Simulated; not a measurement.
# MoS$_{2}$: stiffness from a series of strains

```
CELL_PARAMETERS angstrom
3.16100 0.00000 0.00000
-1.58050 2.73751 0.00000
0.00000 0.00000 12.29500
ATOMIC_POSITIONS crystal
Mo 0.33333 0.66667 0.25000
Mo 0.66667 0.33333 0.75000
S 0.33333 0.66667 0.62750
S 0.66667 0.33333 0.12750
S 0.33333 0.66667 0.87250
S 0.66667 0.33333 0.37250
```

Atom numbers follow the list: Mo1, Mo2, S3, S4, S5, S6.

Conventional cell: a = 3.161 Å, b = 3.161 Å, c = 12.295 Å, α = 90.00°, β = 90.00°, γ = 120.00°. Around Mo (atom 1) lie 6 S at 2.37 Å. S (atom 3) is surrounded by 3 Mo at 2.37 Å.

The cell comes from COD entry 9007660, which wasn't checked; take it as a given geometry.

Method: DFT, LDA, all-electron LAPW, scalar-relativistic.

Numerical set-up: a Γ-centred 10×10×3 k mesh, Fermi–Dirac smearing of 0.03 eV, basis error target 1 meV/atom, no spin polarisation.

The strain is applied along the Cartesian axes of the cell as listed (the other components stay zero). Fractional coordinates are held (clamped ions).

σ is the change of stress from the unstrained cell, whose pressure is 1.12 GPa (positive in compression); in σ tension is positive, so slopes are stress–strain coefficients at that pressure.

Only quantities that a quadratic follows smoothly over the whole series are listed; rougher ones are left out.

```tsv
εxx = εyy	σzz (GPa)	σxx (GPa)
-0.0300	-8.15	-12.38
-0.0200	-5.14	-7.86
-0.0100	-2.43	-3.75
0.0000	0.00	0.00
0.0200	4.14	6.49
0.0300	5.89	9.29
```

Fit the series and read off the stiffness at zero strain.

Least-squares fits y = p0 + p1 x + p2 x² to the rows give σzz (GPa): p1 = 233, p2 = -1300; σxx (GPa): p1 = 360, p2 = -1700. So C13 + C23 = 233 GPa and C11 + C12 = 360 GPa, for these axes.

One run, at εxx = εyy = 0.0100, is withheld. Predict its row.

The fits give 2.22, 3.44; the run gave 2.18, 3.40.

Timing: 7 timed runs behind this (inputs of 6 atoms) took 26 to 95 s of wall time each (median 29 s), on 2 threads of Arm Neoverse V2 or Intel Xeon Platinum 8488C (Sapphire Rapids). Launch command: `dft run input.yaml --threads 2 --pin off --max-ram 8192MiB --backend cpu --events-out ev --progress --plain --runs-dir out`. The hosts were shared with other jobs. The program was a development build.
